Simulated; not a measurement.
# CuTe (Pmmn): one cell, many starting occupations (series 2), part 2 of 2

Aim: start the open shells of CuTe (Pmmn) from different occupation matrices at one fixed cell, and see in which states the SCF ends. Cell and atoms stay fixed.

DFT PBE+U (U_eff = 6 eV on Cu d), plane waves, PAW. Earlier steps stand in the parts before.

### 5 Random orbitals: fully mixed, one electron more

File input.yaml:

```yaml
crystal:
  lattice:
    - [3.09999976, 0.0, 0.0]
    - [0.0, 4.01999969, 0.0]
    - [0.0, 0.0, 6.85999947]
  atoms:
    - { symbol: Cu, position: [0.0, 0.5, 0.449], spin: 0.3 }
    - { symbol: Cu, position: [0.5, 0.0, 0.551], spin: 0.3 }
    - { symbol: Te, position: [0.0, 0.0, 0.223] }
    - { symbol: Te, position: [0.5, 0.5, 0.777] }
basis:
  ecutwfc: 420
  ecutrho_ratio: 4
kpoints:
  mp_grid: { grid: [6, 5, 3] }
hamiltonian:
  xc: pbe
  hubbard:
    sites:
      - { site: 0, l: d, u_eff: 6.0, starting_ns: [{ spin: up, occupation_matrix: s0up }, { spin: down, occupation_matrix: s0down }] }
      - { site: 1, l: d, u_eff: 6.0, starting_ns: [{ spin: up, occupation_matrix: s1up }, { spin: down, occupation_matrix: s1down }] }
    occupation_matrices:
      s0up:
        matrix:
          - [0.97, 0.0, 0.0, 0.0, 0.0]
          - [0.0, 0.97, 0.0, 0.0, 0.0]
          - [0.0, 0.0, 0.97, 0.0, 0.0]
          - [0.0, 0.0, 0.0, 0.97, 0.0]
          - [0.0, 0.0, 0.0, 0.0, 0.97]
      s0down:
        matrix:
          - [0.97, 0.0, 0.0, 0.0, 0.0]
          - [0.0, 0.97, 0.0, 0.0, 0.0]
          - [0.0, 0.0, 0.97, 0.0, 0.0]
          - [0.0, 0.0, 0.0, 0.97, 0.0]
          - [0.0, 0.0, 0.0, 0.0, 0.97]
      s1up:
        matrix:
          - [0.97, 0.0, 0.0, 0.0, 0.0]
          - [0.0, 0.97, 0.0, 0.0, 0.0]
          - [0.0, 0.0, 0.97, 0.0, 0.0]
          - [0.0, 0.0, 0.0, 0.97, 0.0]
          - [0.0, 0.0, 0.0, 0.0, 0.97]
      s1down:
        matrix:
          - [0.97, 0.0, 0.0, 0.0, 0.0]
          - [0.0, 0.97, 0.0, 0.0, 0.0]
          - [0.0, 0.0, 0.97, 0.0, 0.0]
          - [0.0, 0.0, 0.0, 0.97, 0.0]
          - [0.0, 0.0, 0.0, 0.0, 0.97]
    ns_hold: { iters: 12 }
scf:
  occupations: { method: gaussian, width: 0.05 }
  lower_state_search: "off"
  max_iter: 150
output:
  forces: true
  stress: true
  eigenvalues: true
  populations: true
  hubbard: { sites: [{ site: 0, l: d }, { site: 1, l: d }] }
magnetization:
  spin_polarized: true
```

At this filling each channel is wholly full or empty, so no choice of orbitals remains. The typed matrices put 0.97 on the chosen orbitals and 0.02 on the others, and are held for 12 cycles.

Command:

```sh
dft run input.yaml --threads 2 --pin off --max-ram 3072MiB --backend cpu --events-out ev --progress --plain --runs-dir out
```

Log, shortened:

```text
Warning: RAYON_NUM_THREADS=2 ignored (pool sized by the plan → 2); use --threads N
Cu: projections on atomic orbitals take those of the free atom [Ne] 3s2 3p6 3d10 4s1, of charge +0.00 (hamiltonian.pseudopotentials.projection_atoms); the dataset's partial waves leave at most 2.0e-6 of an orbital's norm unspanned inside its sphere
Te: projections on atomic orbitals take those of the free atom [Kr] 4d10 5s2 5p4, of charge +0.00 (hamiltonian.pseudopotentials.projection_atoms); the dataset's partial waves leave at most 7.8e-6 of an orbital's norm unspanned inside its sphere
[...]
Pseudopotentials: kind: paw
Pseudopotential: Cu, paw, valence charge 19, recommended cutoff 420 eV (normal), Cu.paw
Pseudopotential: Te, paw, valence charge 16, recommended cutoff 420 eV (normal), Te.paw
Functional definition: PBE
[...]
Crystal: 4 atoms, lattice volume = 85.489 Å³
Basis set: ecut = 420 eV, 1697 PW (Γ), exchange–correlation on 48×54×96 points (8 copies of the dense FFT grid, shifted against one another)
[...]
WARN: the starting moments were not kept: the SCF closed with an absolute magnetisation of 1.2e-6 μB, where they sum to 0.6 μB in size (2 sites). That is at most 0.1 of that sum. Measured as dr2_m measures the in/out step, that magnetisation stands 1.4e-13 eV from none, at or under the [...]
  Cu0 d_3D dn     Tr n = 4.9353  λ = 0.978 0.987 0.987 0.989 0.994  [yz 1.00 B2(1.00) | 2× xz 0.50 B1(0.50) | z2 1.00 A1(1.00) | x2-y2 1.00 A1(1.00)]
  specified occupation → Cu0 d_3D up: matrix, ‖Δ‖_F = 0.0399, Tr Δ = -0.0853, displaced = 0.0427, d_λ = 0.0399; orbital distance = 0.0000
  specified occupation → Cu0 d_3D dn: matrix, ‖Δ‖_F = 0.0399, Tr Δ = -0.0853, displaced = 0.0427, d_λ = 0.0399; orbital distance = 0.0000
  Cu1 d_3D: site group C2v (mm2)
  Cu1 d_3D up     Tr n = 4.9353  λ = 0.978 0.987 0.987 0.989 0.994  [yz 1.00 B2(1.00) | 2× xz 0.50 B1(0.50) | z2 1.00 A1(1.00) | x2-y2 1.00 A1(1.00)]
  Cu1 d_3D dn     Tr n = 4.9353  λ = 0.978 0.987 0.987 0.989 0.994  [yz 1.00 B2(1.00) | 2× xz 0.50 B1(0.50) | z2 1.00 A1(1.00) | x2-y2 1.00 A1(1.00)]
  specified occupation → Cu1 d_3D up: matrix, ‖Δ‖_F = 0.0399, Tr Δ = -0.0853, displaced = 0.0427, d_λ = 0.0399; orbital distance = 0.0000
  specified occupation → Cu1 d_3D dn: matrix, ‖Δ‖_F = 0.0399, Tr Δ = -0.0853, displaced = 0.0427, d_λ = 0.0399; orbital distance = 0.0000
  Tr n, λ and their labels are of the run-group-symmetrised matrices; stabiliser: 16 of 16 elements of G0×{1,Θ} (closed), max defect 2.1e-8 at τ = 4.1e-5
```

Run time: 12 s. Hardware: 2 threads of Arm Neoverse V2, shared host; peak memory 0.48 GiB.

It ends with no gap, pressure 6.5 GPa, no moment over 0.05 μB in any sphere, largest force component 0.73 eV/Å, 8 symmetry operations imposed.

The shells' filling, with natural orbitals sorted by occupation:

```csv
shell,channel,electrons,over 0.8,0.2 to 0.8,under 0.2
Cu 3d (atom 1),up,4.94,5,0,0
Cu 3d (atom 1),down,4.94,5,0,0
```

### 6 Random orbitals: drawn by pairs, first filling

Changes to input.yaml since step 5:

```diff
@@ -6,4 +6,4 @@
   atoms:
-    - { symbol: Cu, position: [0.0, 0.5, 0.449], spin: 0.3 }
-    - { symbol: Cu, position: [0.5, 0.0, 0.551], spin: 0.3 }
+    - { symbol: Cu, position: [0.0, 0.5, 0.449], spin: 1.0 }
+    - { symbol: Cu, position: [0.5, 0.0, 0.551], spin: 1.0 }
     - { symbol: Te, position: [0.0, 0.0, 0.223] }
@@ -32,6 +32,6 @@
           - [0.97, 0.0, 0.0, 0.0, 0.0]
-          - [0.0, 0.97, 0.0, 0.0, 0.0]
+          - [0.0, 0.25587, 0.0, 0.0, 0.41042]
           - [0.0, 0.0, 0.97, 0.0, 0.0]
           - [0.0, 0.0, 0.0, 0.97, 0.0]
-          - [0.0, 0.0, 0.0, 0.0, 0.97]
+          - [0.0, 0.41042, 0.0, 0.0, 0.73413]
       s1up:
@@ -46,5 +46,5 @@
           - [0.97, 0.0, 0.0, 0.0, 0.0]
-          - [0.0, 0.97, 0.0, 0.0, 0.0]
+          - [0.0, 0.25587, 0.0, 0.41042, 0.0]
           - [0.0, 0.0, 0.97, 0.0, 0.0]
-          - [0.0, 0.0, 0.0, 0.97, 0.0]
+          - [0.0, 0.41042, 0.0, 0.73413, 0.0]
           - [0.0, 0.0, 0.0, 0.0, 0.97]
```

The typed matrices put 0.97 on the chosen orbitals and 0.02 on the others, and are held for 12 cycles.

Command:

```sh
dft run input.yaml --threads 2 --pin off --max-ram 3072MiB --backend cpu --events-out ev --progress --plain --runs-dir out
```

Log, shortened:

```text
Warning: crystal.symmetry: narrowed to the stabiliser of the occupation matrices — unitary ops 8 → 1; lowered by the specified shells (site 0, l: d), (site 1, l: d); largest admitted image defect 4.4e-16, smallest excluded 4.1e-1 — at a splitting's scale: the group the occupation [...]
Warning: RAYON_NUM_THREADS=2 ignored (pool sized by the plan → 2); use --threads N
Cu: projections on atomic orbitals take those of the free atom [Ne] 3s2 3p6 3d10 4s1, of charge +0.00 (hamiltonian.pseudopotentials.projection_atoms); the dataset's partial waves leave at most 2.0e-6 of an orbital's norm unspanned inside its sphere
Te: projections on atomic orbitals take those of the free atom [Kr] 4d10 5s2 5p4, of charge +0.00 (hamiltonian.pseudopotentials.projection_atoms); the dataset's partial waves leave at most 7.8e-6 of an orbital's norm unspanned inside its sphere
[...]
[... 4 set-up lines as earlier in the session ...]
[...]
Crystal: 4 atoms, lattice volume = 85.489 Å³
Basis set: ecut = 420 eV, 1697 PW (Γ), exchange–correlation on 48×54×96 points (8 copies of the dense FFT grid, shifted against one another)
[...]
WARN: the starting moments were not kept: the SCF closed with an absolute magnetisation of 5.2e-6 μB, where they sum to 2 μB in size (2 sites). That is at most 0.1 of that sum. Measured as dr2_m measures the in/out step, that magnetisation stands 3.3e-12 eV from none, at or under the [...]
WARN: hamiltonian.hubbard: on 2 of 4 specified blocks the occupation matrix of this SCF's result fails the test of the specified filling. At site 0 ↓ (sites count from 0 in the list of atoms of the cell that this SCF solves) the least filled combination of the orbitals specified full has [...]
     3     Te     16.1991     0.0000
  spilling = 0.005787 (of n_electrons = 70.000000)
--- Occupation matrices: 2 shells (run DFT+U table (all-electron-ortho-atomic); ε = 6.65e-5) ---
  Cu0 d_3D: site group C2v (mm2)
  Cu0 d_3D up     Tr n = 4.9353  λ = 0.978 0.987 0.987 0.989 0.994  [yz 1.00 B2(1.00) | xz 1.00 B1(1.00) | xy 1.00 A2(1.00) | z2 1.00 A1(1.00) | x2-y2 1.00 A1(1.00)]
  Cu0 d_3D dn     Tr n = 4.9353  λ = 0.978 0.987 0.987 0.989 0.994  [yz 1.00 B2(1.00) | xz 1.00 B1(1.00) | xy 1.00 A2(1.00) | z2 1.00 A1(1.00) | x2-y2 1.00 A1(1.00)]
  specified occupation → Cu0 d_3D up: matrix, ‖Δ‖_F = 0.0399, Tr Δ = -0.0853, displaced = 0.0427, d_λ = 0.0399; orbital distance = 0.0000
  specified occupation → Cu0 d_3D dn: matrix, ‖Δ‖_F = 0.9679, Tr Δ = -1.0353, displaced = 0.5177, d_λ = 0.9586; orbital distance = 1.4142
  Cu1 d_3D: site group C2v (mm2)
  Cu1 d_3D up     Tr n = 4.9353  λ = 0.978 0.987 0.987 0.989 0.994  [yz 1.00 B2(1.00) | xz 1.00 B1(1.00) | xy 1.00 A2(1.00) | z2 1.00 A1(1.00) | x2-y2 1.00 A1(1.00)]
  Cu1 d_3D dn     Tr n = 4.9353  λ = 0.978 0.987 0.987 0.989 0.994  [yz 1.00 B2(1.00) | xz 1.00 B1(1.00) | xy 1.00 A2(1.00) | z2 1.00 A1(1.00) | x2-y2 1.00 A1(1.00)]
  specified occupation → Cu1 d_3D up: matrix, ‖Δ‖_F = 0.0399, Tr Δ = -0.0853, displaced = 0.0427, d_λ = 0.0399; orbital distance = 0.0000
  specified occupation → Cu1 d_3D dn: matrix, ‖Δ‖_F = 0.9694, Tr Δ = -1.0353, displaced = 0.5177, d_λ = 0.9586; orbital distance = 1.4142
  Tr n, λ and their labels are of the run-group-symmetrised matrices; stabiliser: 16 of 16 elements of G0×{1,Θ} (closed), max defect 8.2e-7 at τ = 1.4e-5
```

It took 52 s on 2 threads of Arm Neoverse V2, shared host; peak memory 0.56 GiB.

It ends with no gap, pressure 6.5 GPa, no moment over 0.05 μB in any sphere, largest force component 0.73 eV/Å, 1 symmetry operation imposed. The program reports that the typed filling wasn't kept.

How the shells are filled (orbitals counted by the eigenvalues of the occupation matrices):

```csv
shell,channel,electrons,over 0.8,0.2 to 0.8,under 0.2
Cu 3d (atom 1),up,4.94,5,0,0
Cu 3d (atom 1),down,4.94,5,0,0
```

### 7 All runs side by side

The summary covers parts 1 to 2.

Energies count from the lowest free state and have the smearing extrapolated to zero.

| start | energy (meV/atom) | gap (eV) | pressure (GPa) | largest moment (μB) | SCF cycles | time |
| --- | --- | --- | --- | --- | --- | --- |
| from atoms, symmetry kept, no search (earlier series) | 0.0 | metal | 6.5 | 0.00 | 16 | 12 s |
| random orbitals: single harmonics, first filling | 0.0 | metal | 6.5 | 0.00 | 20 | 22 s |
| random orbitals: fully mixed, first filling | 0.0 | metal | 6.5 | 0.00 | 18 | 24 s |
| random orbitals: fully mixed, one electron more | 0.0 | metal | 6.5 | 0.00 | 21 | 12 s |
| random orbitals: drawn by pairs, first filling | 0.0 | metal | 6.5 | 0.00 | 28 | 52 s |
| random orbitals: single harmonics, second filling | 0.0 | metal | 6.5 | 0.00 | 21 | 24 s |

The 6 free runs end within about 1 meV/atom of each other. The lowest state found need not be the ground state, and the geometry wasn't relaxed for any of them.
